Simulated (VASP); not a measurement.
## GaAs: relaxation of cell and atoms with vdW-DF

Crystal: GaAs.

```
As Ga
1.0
     3.99359    0.00000    0.00000
    -1.99680    3.45855    0.00000
     0.00000    0.00000    6.58611
As Ga
2 2
Cartesian
  1.9968 1.1529 5.7564
  0.0000 2.3057 2.4633
  1.9968 1.1529 3.2929
  0.0000 2.3057 6.5860
```

Measurements of this composition are mostly on another form, of space group No. 216.

- Program: VASP 6.6.1
- Task: relaxation of cell and atoms
- Functional: vdW-DF
- Potentials or basis: VASP PAW PBE potentials, release 64 (As, Ga_d)
- Cutoff: 600 eV
- k mesh: 8 × 8 × 4
- Occupations: fermi-dirac, width 0.05 eV
- Spin: no spin polarisation
- Further INCAR settings: ALGO = Fast; EDIFF = 1e-07; IBRION = 2; EDIFFG = -0.005; NSW = 60; ISIF = 3

| Item | Value |
| --- | --- |
| Relaxed volume | 24.97 Å³/atom |
| Relaxed cell | a = 4.119 Å, b = 4.119 Å, c = 6.800 Å, α = 90.00°, β = 90.00°, γ = 120.00° |
| Space group after relaxing (to 0.05 Å) | P6_3mc (No. 186) |
| Energy gained by relaxing | 38.1 meV/atom |
| Ionic steps | 5 |
| Pressure after relaxing | 0.0 GPa |
| Largest force after relaxing | 0.003 eV/Å |
| Band gap on the k mesh | none (metal or under the smearing width) |

Forces on the atoms (eV/Å):
```
As   0.000  0.000 -0.003
As   0.000  0.000 -0.003
Ga   0.000  0.000  0.003
Ga   0.000  0.000  0.003
```

The path:
```tsv
step	energy change (eV)	largest force (eV/Å)	pressure (GPa)	volume (Å³)
1	0.0000	0.0335	5.98	90.97
2	-0.1410	0.0179	-1.31	102.60
3	-0.1523	0.0059	0.04	99.83
4	-0.1523	0.0071	-0.06	100.02
5	-0.1523	0.0035	0.00	99.89
```

Final structure:
```
As Ga
1.0
     4.11860    0.00000    0.00000
    -2.05930    3.56681    0.00000
     0.00000    0.00000    6.80000
As Ga
2 2
Direct
  0.66667 0.33333 0.87387
  0.33333 0.66667 0.37387
  0.66667 0.33333 0.50013
  0.33333 0.66667 0.00013
```

Levels at points of the mesh, in eV from the Fermi level:
```csv
k point,band 15,band 16,band 17,band 18,band 19,band 20,band 21,band 22
"(0.00, 0.00, 0.00)",-1.10,-0.32,-0.14,-0.02,-0.02,0.54,3.49,3.49
"(0.50, 0.00, 0.00)",-3.61,-2.39,-2.07,-1.09,1.46,2.00,3.82,4.54
"(0.00, 0.00, 0.50)",-0.63,-0.63,-0.63,-0.63,1.16,1.16,4.25,4.25
"(0.50, 0.00, 0.50)",-1.98,-1.98,-1.84,-1.84,1.23,1.23,3.08,3.08
```

Run time: 12 min on 1 thread of Intel(R) Xeon(R) Platinum 8559C (Emerald Rapids), with other jobs on the host, peak memory 0.55 GiB.

Caveat: the PAW data sets were made with another functional, which shifts forces and pressure a little; this crystal is a semiconductor, whose small gap the functional closes, so the metal is an error of the method.
